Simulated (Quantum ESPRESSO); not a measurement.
# Pd (Im-3m) in Quantum ESPRESSO: a series of runs

Runs on Pd. Level: PBEsol. Tasks: phonons and electron-phonon coupling, phonons.

All numbers are computed with Quantum ESPRESSO 7.5; they aren't measurements. Logs are shortened: lines on timing, memory, paths and dates and some standing lists are left out, and cuts for length are marked.

## (1) Starting point

It takes space group Im-3m (No. 229, cubic). Conventional cell: a = 3.145 Å, b = 3.145 Å, c = 3.145 Å, α = 90.00°, β = 90.00°, γ = 90.00°. Around Pd (site symmetry m-3m) lie 8 Pd at 2.72 Å.

This isn't the form of Pd at room conditions, which is fcc.

## (2) Phonons and electron-phonon coupling, PBEsol

pw.in reads:

```
&CONTROL
  calculation = 'scf'
  prefix = 'pwscf'
  outdir = './tmp'
  pseudo_dir = './pseudo'
  tprnfor = .true.
  tstress = .true.
  disk_io = 'low'
/
&SYSTEM
  ibrav = 0
  nat = 1
  ntyp = 1
  ecutwfc = 45
  ecutrho = 360
  nbnd = 14
  occupations = 'smearing'
  smearing = 'mp'
  degauss = 0.01999163
/
&ELECTRONS
  conv_thr = 2d-10
  electron_maxstep = 120
  mixing_beta = 0.5
/
ATOMIC_SPECIES
Pd   106.4200 pd_pbesol_v1.4.uspp.F.UPF
CELL_PARAMETERS angstrom
  -1.5722810000    1.5722810000    1.5722810000
   1.5722810000   -1.5722810000    1.5722810000
   1.5722810000    1.5722810000   -1.5722810000
ATOMIC_POSITIONS crystal
Pd     0.0000000000    0.0000000000    0.0000000000
K_POINTS automatic
12 12 12 0 0 0
```

relax.in reads:

```
&CONTROL
  calculation = 'vc-relax'
  prefix = 'pwscf'
  outdir = './tmp'
  pseudo_dir = './pseudo'
  tprnfor = .true.
  tstress = .true.
  disk_io = 'low'
  nstep = 40
  forc_conv_thr = 0.0001
  etot_conv_thr = 1d-06
/
&SYSTEM
  ibrav = 0
  nat = 1
  ntyp = 1
  ecutwfc = 45
  ecutrho = 360
  nbnd = 14
  occupations = 'smearing'
  smearing = 'mp'
  degauss = 0.01999163
/
&ELECTRONS
  conv_thr = 2d-10
  electron_maxstep = 120
  mixing_beta = 0.5
/
&IONS
  ion_dynamics = 'bfgs'
/
&CELL
  cell_dynamics = 'bfgs'
  press = 0
  press_conv_thr = 0.2
/
ATOMIC_SPECIES
Pd   106.4200 pd_pbesol_v1.4.uspp.F.UPF
CELL_PARAMETERS angstrom
  -1.5722810000    1.5722810000    1.5722810000
   1.5722810000   -1.5722810000    1.5722810000
   1.5722810000    1.5722810000   -1.5722810000
ATOMIC_POSITIONS crystal
Pd     0.0000000000    0.0000000000    0.0000000000
K_POINTS automatic
12 12 12 0 0 0
```

scf2.in reads:

```
&CONTROL
  calculation = 'scf'
  prefix = 'pwscf'
  outdir = './tmp'
  pseudo_dir = './pseudo'
  tprnfor = .true.
  tstress = .true.
  disk_io = 'low'
/
&SYSTEM
  ibrav = 0
  nat = 1
  ntyp = 1
  ecutwfc = 45
  ecutrho = 360
  nbnd = 14
  occupations = 'smearing'
  smearing = 'mp'
  degauss = 0.01999163
/
&ELECTRONS
  conv_thr = 1d-13
  electron_maxstep = 120
  mixing_beta = 0.5
  startingpot = 'file'
  startingwfc = 'file'
/
ATOMIC_SPECIES
Pd   106.4200 pd_pbesol_v1.4.uspp.F.UPF
CELL_PARAMETERS angstrom
  -1.5428603107    1.5428603107    1.5428603107
   1.5428603107   -1.5428603107    1.5428603107
   1.5428603107    1.5428603107   -1.5428603107
ATOMIC_POSITIONS crystal
Pd     0.0000000000    0.0000000000    0.0000000000
K_POINTS automatic
12 12 12 0 0 0
```

dense.in reads:

```
&CONTROL
  calculation = 'scf'
  prefix = 'pwscf'
  outdir = './tmp'
  pseudo_dir = './pseudo'
  tprnfor = .true.
  tstress = .true.
  disk_io = 'low'
/
&SYSTEM
  ibrav = 0
  nat = 1
  ntyp = 1
  ecutwfc = 45
  ecutrho = 360
  nbnd = 14
  occupations = 'smearing'
  smearing = 'mp'
  degauss = 0.01999163
  la2F = .true.
/
&ELECTRONS
  conv_thr = 1d-12
  electron_maxstep = 120
  mixing_beta = 0.5
  startingpot = 'file'
/
ATOMIC_SPECIES
Pd   106.4200 pd_pbesol_v1.4.uspp.F.UPF
CELL_PARAMETERS angstrom
  -1.5428603107    1.5428603107    1.5428603107
   1.5428603107   -1.5428603107    1.5428603107
   1.5428603107    1.5428603107   -1.5428603107
ATOMIC_POSITIONS crystal
Pd     0.0000000000    0.0000000000    0.0000000000
K_POINTS automatic
36 36 36 0 0 0
```

scf3.in reads:

```
&CONTROL
  calculation = 'scf'
  prefix = 'pwscf'
  outdir = './tmp'
  pseudo_dir = './pseudo'
  tprnfor = .true.
  tstress = .true.
  disk_io = 'low'
/
&SYSTEM
  ibrav = 0
  nat = 1
  ntyp = 1
  ecutwfc = 45
  ecutrho = 360
  nbnd = 14
  occupations = 'smearing'
  smearing = 'mp'
  degauss = 0.01999163
/
&ELECTRONS
  conv_thr = 1d-12
  electron_maxstep = 120
  mixing_beta = 0.5
  startingpot = 'file'
/
ATOMIC_SPECIES
Pd   106.4200 pd_pbesol_v1.4.uspp.F.UPF
CELL_PARAMETERS angstrom
  -1.5428603107    1.5428603107    1.5428603107
   1.5428603107   -1.5428603107    1.5428603107
   1.5428603107    1.5428603107   -1.5428603107
ATOMIC_POSITIONS crystal
Pd     0.0000000000    0.0000000000    0.0000000000
K_POINTS automatic
12 12 12 0 0 0
```

ph.in reads:

```
phonon_bands of Pd
&INPUTPH
  prefix = 'pwscf'
  outdir = './tmp'
  tr2_ph = 1d-18
  fildyn = 'dyn'
  niter_ph = 90
  alpha_mix(1) = 0.4
  ldisp = .true.
  nq1 = 4
  nq2 = 4
  nq3 = 4
  electron_phonon = 'interpolated'
  el_ph_sigma = 0.005
  el_ph_nsigma = 10
  fildvscf = 'dvscf'
/
```

q2r.in reads:

```
&INPUT
  fildyn = 'dyn'
  zasr = 'crystal'
  flfrc = 'fc'
  la2F = .true.
/
```

matdyn.in reads:

```
&INPUT
  asr = 'crystal'
  flfrc = 'fc'
  flfrq = 'freq'
  q_in_cryst_coord = .true.
  flvec = ' '
/
80
 0.0000000000  0.0000000000  0.0000000000
 0.0312500000 -0.0312500000  0.0312500000
 0.0625000000 -0.0625000000  0.0625000000
 0.0937500000 -0.0937500000  0.0937500000
 0.1250000000 -0.1250000000  0.1250000000
 0.1562500000 -0.1562500000  0.1562500000
 0.1875000000 -0.1875000000  0.1875000000
 0.2187500000 -0.2187500000  0.2187500000
 0.2500000000 -0.2500000000  0.2500000000
 0.2812500000 -0.2812500000  0.2812500000
 0.3125000000 -0.3125000000  0.3125000000
 0.3437500000 -0.3437500000  0.3437500000
 0.3750000000 -0.3750000000  0.3750000000
 0.4062500000 -0.4062500000  0.4062500000
 0.4375000000 -0.4375000000  0.4375000000
 0.4687500000 -0.4687500000  0.4687500000
 0.5000000000 -0.5000000000  0.5000000000
 0.4545454545 -0.4545454545  0.5000000000
 0.4090909091 -0.4090909091  0.5000000000
 0.3636363636 -0.3636363636  0.5000000000
 0.3181818182 -0.3181818182  0.5000000000
 0.2727272727 -0.2727272727  0.5000000000
 0.2272727273 -0.2272727273  0.5000000000
 0.1818181818 -0.1818181818  0.5000000000
 0.1363636364 -0.1363636364  0.5000000000
 0.0909090909 -0.0909090909  0.5000000000
 0.0454545455 -0.0454545455  0.5000000000
 0.0000000000  0.0000000000  0.5000000000
 0.0000000000  0.0000000000  0.4583333333
 0.0000000000  0.0000000000  0.4166666667
 0.0000000000  0.0000000000  0.3750000000
 0.0000000000  0.0000000000  0.3333333333
 0.0000000000  0.0000000000  0.2916666667
 0.0000000000  0.0000000000  0.2500000000
 0.0000000000  0.0000000000  0.2083333333
 0.0000000000  0.0000000000  0.1666666667
 0.0000000000  0.0000000000  0.1250000000
 0.0000000000  0.0000000000  0.0833333333
 0.0000000000  0.0000000000  0.0416666667
 0.0000000000  0.0000000000  0.0000000000
 0.0166666667  0.0166666667  0.0166666667
 0.0333333333  0.0333333333  0.0333333333
 0.0500000000  0.0500000000  0.0500000000
 0.0666666667  0.0666666667  0.0666666667
 0.0833333333  0.0833333333  0.0833333333
 0.1000000000  0.1000000000  0.1000000000
 0.1166666667  0.1166666667  0.1166666667
 0.1333333333  0.1333333333  0.1333333333
 0.1500000000  0.1500000000  0.1500000000
 0.1666666667  0.1666666667  0.1666666667
 0.1833333333  0.1833333333  0.1833333333
 0.2000000000  0.2000000000  0.2000000000
 0.2166666667  0.2166666667  0.2166666667
 0.2333333333  0.2333333333  0.2333333333
 0.2500000000  0.2500000000  0.2500000000
 0.2666666667  0.2000000000  0.2666666667
 0.2833333333  0.1500000000  0.2833333333
 0.3000000000  0.1000000000  0.3000000000
 0.3166666667  0.0500000000  0.3166666667
 0.3333333333  0.0000000000  0.3333333333
 0.3500000000 -0.0500000000  0.3500000000
 0.3666666667 -0.1000000000  0.3666666667
 0.3833333333 -0.1500000000  0.3833333333
 0.4000000000 -0.2000000000  0.4000000000
 0.4166666667 -0.2500000000  0.4166666667
 0.4333333333 -0.3000000000  0.4333333333
 0.4500000000 -0.3500000000  0.4500000000
 0.4666666667 -0.4000000000  0.4666666667
 0.4833333333 -0.4500000000  0.4833333333
 0.5000000000 -0.5000000000  0.5000000000
 0.2500000000  0.2500000000  0.2500000000
 0.2222222222  0.2222222222  0.2777777778
 0.1944444444  0.1944444444  0.3055555556
 0.1666666667  0.1666666667  0.3333333333
 0.1388888889  0.1388888889  0.3611111111
 0.1111111111  0.1111111111  0.3888888889
 0.0833333333  0.0833333333  0.4166666667
 0.0555555556  0.0555555556  0.4444444444
 0.0277777778  0.0277777778  0.4722222222
 0.0000000000  0.0000000000  0.5000000000
```

matdyn_dos.in reads:

```
&INPUT
  asr = 'crystal'
  flfrc = 'fc'
  dos = .true.
  fldos = 'phdos'
  nk1 = 18
  nk2 = 18
  nk3 = 18
  deltaE = 1
  flvec = ' '
  flfrq = ' '
/
```

matdyn_a2f.in reads:

```
&INPUT
  asr = 'crystal'
  flfrc = 'fc'
  la2F = .true.
  dos = .true.
  fldos = 'dos2'
  nk1 = 14
  nk2 = 14
  nk3 = 14
  ndos = 60
  el_ph_nsigma = 10
  flfrq = 'dosfreq2'
  flvec = ' '
/
```

matdyn_mesh.in reads:

```
&INPUT
  asr = 'crystal'
  flfrc = 'fc'
  flfrq = 'mesh'
  q_in_cryst_coord = .true.
  flvec = ' '
/
1000
 0.05000000  0.05000000  0.05000000
 0.05000000  0.05000000  0.15000000
 0.05000000  0.05000000  0.25000000
[... 997 further points of the even 10 x 10 x 10 mesh, shifted by half a step ...]
```

Potentials or basis: GBRV 1.5 PBEsol.

On the command line:

```console
> OMP_NUM_THREADS=1 mpirun -n 4 pw.x -nk 4 -in pw.in > pw.out
> OMP_NUM_THREADS=1 mpirun -n 4 pw.x -nk 4 -in relax.in > relax.out
> OMP_NUM_THREADS=1 mpirun -n 4 pw.x -nk 4 -in scf2.in > scf2.out
> OMP_NUM_THREADS=1 mpirun -n 4 pw.x -nk 4 -in dense.in > dense.out
> OMP_NUM_THREADS=1 mpirun -n 4 pw.x -nk 4 -in scf3.in > scf3.out
> OMP_NUM_THREADS=1 mpirun -n 4 ph.x -nk 4 -in ph.in > ph.out
> OMP_NUM_THREADS=1 mpirun -n 1 q2r.x -in q2r.in > q2r.out
> OMP_NUM_THREADS=1 mpirun -n 1 matdyn.x -in matdyn.in > matdyn.out
> OMP_NUM_THREADS=1 mpirun -n 1 matdyn.x -in matdyn_dos.in > matdyn_dos.out
> OMP_NUM_THREADS=1 mpirun -n 1 matdyn.x -in matdyn_a2f.in > matdyn_a2f.out
> OMP_NUM_THREADS=1 mpirun -n 1 matdyn.x -in matdyn_mesh.in > matdyn_mesh.out
```

pw.out:

```text
This program is part of the open-source Quantum ESPRESSO suite
     for quantum simulation of materials; please cite
[... 6 lines left out ...]
     using ibrav=0 with symmetry is DISCOURAGED, use correct ibrav instead

     K-points division:     npool     =       4
     Subspace diagonalization in iterative solution of the eigenvalue problem:
     a serial algorithm will be used

     G-vector sticks info
     --------------------
     sticks:   dense  smooth     PW     G-vecs:    dense   smooth      PW
     Sum         713     345    139                12113     4213    1061

     Using Slab Decomposition

     bravais-lattice index     =            0
     lattice parameter (alat)  =       5.1462  a.u.
     unit-cell volume          =     104.9173 (a.u.)^3
     number of atoms/cell      =            1
     number of atomic types    =            1
     number of electrons       =        16.00
     number of Kohn-Sham states=           14
     kinetic-energy cutoff     =      45.0000  Ry
     charge density cutoff     =     360.0000  Ry
     scf convergence threshold =      2.0E-10
     mixing beta               =       0.5000
     number of iterations used =            8  plain     mixing
     Exchange-correlation= SLA  PW   PSX  PSC
                           (   1   4  10   8   0   0   0)

     celldm(1)=   5.146236  celldm(2)=   0.000000  celldm(3)=   0.000000
     celldm(4)=   0.000000  celldm(5)=   0.000000  celldm(6)=   0.000000

     crystal axes: (cart. coord. in units of alat)
               a(1) = (  -0.577350   0.577350   0.577350 )
               a(2) = (   0.577350  -0.577350   0.577350 )
               a(3) = (   0.577350   0.577350  -0.577350 )

     reciprocal axes: (cart. coord. in units 2 pi/alat)
               b(1) = ( -0.000000  0.866025  0.866025 )
               b(2) = (  0.866025 -0.000000  0.866025 )
               b(3) = (  0.866025  0.866025  0.000000 )

     PseudoPot. # 1 for Pd read from file:
     pd_pbesol_v1.4.uspp.F.UPF
     Pseudo is Ultrasoft + core correction, Zval = 16.0
     Generated by new atomic code, or converted to UPF format
     Using radial grid of  887 points,  6 beta functions with:
                l(1) =   0
                l(2) =   0
                l(3) =   1
                l(4) =   1
                l(5) =   2
                l(6) =   2
     Q(r) pseudized with  8 coefficients,  rinner =    1.130   1.130   1.130
                                                       1.130   1.130

     atomic species   valence    mass     pseudopotential
     Pd               16.00   106.42000     Pd( 1.00)

     48 Sym. Ops., with inversion, found

   Cartesian axes

     site n.     atom                  positions (alat units)
         1        Pd     tau(   1) = (   0.0000000   0.0000000   0.0000000  )

     number of k points=    72  Methfessel-Paxton smearing, width (Ry)=  0.0200
                       cart. coord. in units 2pi/alat
        k(    1) = (   0.0000000   0.0000000   0.0000000), wk =   0.0011574
        k(    2) = (   0.0721688   0.0721688   0.0000000), wk =   0.0138889
        k(    3) = (   0.1443376   0.1443376   0.0000000), wk =   0.0138889
        k(    4) = (   0.2165064   0.2165064   0.0000000), wk =   0.0138889
        k(    5) = (   0.2886751   0.2886751   0.0000000), wk =   0.0138889
        k(    6) = (   0.3608439   0.3608439   0.0000000), wk =   0.0138889
[... 64 lines left out ...]
        k(   71) = (  -0.8660254  -0.0721688  -0.0721688), wk =   0.0138889
        k(   72) = (  -0.8660254  -0.8660254  -0.8660254), wk =   0.0011574

     Dense  grid:    12113 G-vectors     FFT dimensions: (  32,  32,  32)

     Smooth grid:     4213 G-vectors     FFT dimensions: (  24,  24,  24)

     Initial potential from superposition of free atoms

     starting charge      15.5000, renormalised to      16.0000

     negative rho (up, down):  7.593E-02 0.000E+00
     Starting wfcs are   12 randomized atomic wfcs +    2 random wfcs

     Self-consistent Calculation

     iteration #  1     ecut=    45.00 Ry     beta= 0.50
     Davidson diagonalization with overlap
     ethr =  1.00E-02,  avg # of iterations =  4.4

     negative rho (up, down):  7.616E-02 0.000E+00

     total energy              =    -198.25372996 Ry
     estimated scf accuracy    <       1.22258058 Ry

     iteration #  2     ecut=    45.00 Ry     beta= 0.50
     Davidson diagonalization with overlap
     ethr =  7.64E-03,  avg # of iterations =  2.0

     negative rho (up, down):  7.652E-02 0.000E+00

     total energy              =    -198.59300684 Ry
     estimated scf accuracy    <       0.19678264 Ry
[... 28 lines left out ...]
     iteration #  6     ecut=    45.00 Ry     beta= 0.50
     Davidson diagonalization with overlap
     ethr =  7.70E-09,  avg # of iterations =  1.8

     negative rho (up, down):  7.710E-02 0.000E+00

     total energy              =    -198.63411447 Ry
     estimated scf accuracy    <       0.00000010 Ry

     iteration #  7     ecut=    45.00 Ry     beta= 0.50
     Davidson diagonalization with overlap
     ethr =  5.95E-10,  avg # of iterations =  2.0

     negative rho (up, down):  7.710E-02 0.000E+00

     End of self-consistent calculation

          k = 0.0000 0.0000 0.0000 (   555 PWs)   bands (ev):

   -32.2053 -32.2053 -32.2053  10.4039  14.5085  14.5085  14.5085  16.3816
    16.3816  37.1079  37.1079  37.1079  44.4250  44.4251

          k = 0.0722 0.0722 0.0000 (   543 PWs)   bands (ev):

   -32.2291 -32.2135 -32.2051  10.6584  14.4260  14.5122  14.6858  16.2886
    16.3885  36.7684  37.0847  37.3740  42.7474  43.4891

          k = 0.1443 0.1443 0.0000 (   539 PWs)   bands (ev):

   -32.2938 -32.2360 -32.2048  11.3537  14.2071  14.5257  15.1934  16.1221
    16.4122  35.2313  36.5313  38.0921  41.8703  41.8834

          k = 0.2165 0.2165 0.0000 (   543 PWs)   bands (ev):

   -32.3815 -32.2667 -32.2043  12.1615  13.9220  14.7678  15.9526  16.0771
    16.4577  32.3590  35.1880  39.0432  39.3562  41.4557
[... 328 lines left out ...]
   -32.4592 -32.4460 -32.4460  12.6399  12.7095  16.9227  16.9227  17.2323
    24.0151  27.4347  27.4347  33.8910  34.3043  37.1074

          k =-0.8660-0.0722-0.0722 (   514 PWs)   bands (ev):

   -32.4701 -32.4550 -32.4470  12.5329  12.5592  17.0413  17.1611  17.4805
    25.8048  25.9257  26.8748  34.1880  34.8100  35.2938

          k =-0.8660-0.8660-0.8660 (   490 PWs)   bands (ev):

   -32.4641 -32.4641 -32.4641  12.4104  12.4104  17.4572  17.4572  17.4572
    26.2936  26.2936  26.2936  34.0644  34.3124  34.3124

     the Fermi energy is    17.2267 ev

!    total energy              =    -198.63411449 Ry
     estimated scf accuracy    <          7.0E-11 Ry
     smearing contrib. (-TS)   =       0.00009815 Ry
     internal energy E=F+TS    =    -198.63421264 Ry

     The total energy is F=E-TS. E is the sum of the following terms:
     one-electron contribution =     -47.53260520 Ry
     hartree contribution      =      36.78230369 Ry
     xc contribution           =     -31.10384188 Ry
     ewald contribution        =    -156.78006924 Ry

     convergence has been achieved in   7 iterations

     negative rho (up, down):  7.710E-02 0.000E+00

     Forces acting on atoms (cartesian axes, Ry/au):

     atom    1 type  1   force =     0.00000000    0.00000000    0.00000000

     Total force =     0.000000     Total SCF correction =     0.000000

     Computing stress (Cartesian axis) and pressure

     negative rho (up, down):  7.710E-02 0.000E+00
          total   stress  (Ry/bohr**3)                   (kbar)     P=      -98.33
  -0.00066841  -0.00000000  -0.00000000          -98.33       -0.00       -0.00
  -0.00000000  -0.00066841  -0.00000000           -0.00      -98.33       -0.00
  -0.00000000  -0.00000000  -0.00066841           -0.00       -0.00      -98.33

=------------------------------------------------------------------------------=
   JOB DONE.
=------------------------------------------------------------------------------=
```

Wall time 18 min (4 MPI ranks of Arm Neoverse V1, shared host); peak memory 0.36 GiB.

Results:

- Free energy: -2702.5808 eV
- Relaxed volume: 14.69 Å³/atom
- Relaxed cell: a = 2.672 Å, b = 2.672 Å, c = 2.672 Å, α = 109.47°, β = 109.47°, γ = 109.47°
- Space group after relaxing (to 0.05 Å): Im-3m (No. 229)
- Pressure after relaxing: 0.0 GPa
- Band gap on the k mesh: none (metal or under the smearing width)
- Highest phonon frequency: 234 cm⁻¹
- Most unstable mode: 27i cm⁻¹

The path:
| step | energy change (eV) | largest force (eV/Å) | pressure (GPa) | volume (Å³) |
| --- | --- | --- | --- | --- |
| 1 | 0.0000 | 0.0000 | -9.83 | 15.55 |
| 2 | -0.0276 | 0.0000 | -1.23 | 14.78 |
| 3 | -0.0280 | 0.0000 | 0.19 | 14.68 |
| 4 | -0.0280 | 0.0000 | 0.00 | 14.69 |

Final structure:
```
Pd
1.0
    -1.54286    1.54286    1.54286
     1.54286   -1.54286    1.54286
     1.54286    1.54286   -1.54286
Pd
1
Direct
  0.00000 0.00000 0.00000
```

Phonon frequencies in cm⁻¹ (negative: imaginary):
```csv
q point,frequencies
"(0.000, 0.000, 0.000)",0 0 0
"(0.219, -0.219, 0.219)",125 125 152
"(0.438, -0.438, 0.438)",208 208 210
"(0.273, -0.273, 0.500)",157 187 222
"(0.000, 0.000, 0.458)",8 156 232
"(0.000, 0.000, 0.167)",-21 71 117
"(0.050, 0.050, 0.050)",28 28 93
"(0.167, 0.167, 0.167)",107 107 213
"(0.283, 0.150, 0.283)",127 179 179
"(0.400, -0.200, 0.400)",142 208 208
"(0.250, 0.250, 0.250)",163 163 163
"(0.056, 0.056, 0.444)",38 158 230
```

Phonon frequencies at the corners of the path (cm⁻¹, interpolated; i marks imaginary ones):
```tsv
point	frequencies
Γ	0 0 0
H	212 212 212
N	12 157 234
P	163 163 163
```

Phonon states per cell in windows of 20 cm⁻¹ (negative: imaginary):
| from (cm⁻¹) | total |
| --- | --- |
| -40 | 0.00 |
| -20 | 0.02 |
| 0 | 0.05 |
| 20 | 0.10 |
| 40 | 0.16 |
| 60 | 0.22 |
| 80 | 0.26 |
| 100 | 0.22 |
| 120 | 0.24 |
| 140 | 0.37 |
| 160 | 0.33 |
| 180 | 0.28 |
| 200 | 0.58 |
| 220 | 0.17 |

Caveat: some modes are imaginary; λ from interpolated matrix elements is rough: modes that symmetry makes equal can differ by tens of percent.

[end of part 1 of 4]
